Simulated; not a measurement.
The calculation used DFT PBE, scalar-relativistic, plane waves, PAW. All cells share a 420 eV cutoff and Γ-centred k meshes spaced at most about 0.3 Å⁻¹ (about 0.25 or finer for metals, 2π included). Cells run with spin keep no moment; the others have no spin polarisation.

These are static total energies at zero pressure.

Two forms of NbTe₂ were relaxed alike.

A. Space group P-3m1 (No. 164), trigonal, a = 3.684 Å, c = 7.310 Å. Nb is surrounded by 6 Te at 2.81 Å; Te has 3 Nb at 2.81 Å.

B. Space group C2/m (No. 12), monoclinic, a = 15.168 Å, b = 3.656 Å, c = 9.684 Å, β = 112.3°. Around Nb on a site of symmetry m lie 6 Te at 2.69–2.93 Å and 2 Nb at 3.32 Å; Nb on a site of symmetry 2/m has 6 Te at 2.85–2.90 Å, 4 Nb at 3.32 Å and 2 Nb at 3.66 Å; around Te on its first site lie 3 Nb at 2.86–2.93 Å; around Te on its second site lie 3 Nb at 2.76–2.90 Å; around Te on its third site lie 3 Nb at 2.69–2.85 Å.

**Question.** Which would you expect to be lower, and how large is the difference?

**Answer.** B is lower, by 36 meV/atom. A has the cadmium iodide type, space group P-3m1 (No. 164), 28.6 Å³/atom and no gap on its mesh; B has space group C2/m (No. 12), 27.6 Å³/atom and no gap. Origin: A, reached from a Materials Project cell; B, reached from a cell as deposited in COD, among other starts. Shaken at random and relaxed again, A came back. Shaken at random and relaxed again, B came back. Checks on A: no imaginary mode on a 2×2×1 q mesh.

No dispersion correction is applied, so the spacing and binding between layers, chains or molecules are poorly described (P-3m1, C2/m), and this can change margins and order among such cells. These runs have no spin–orbit coupling, which can matter for Te.
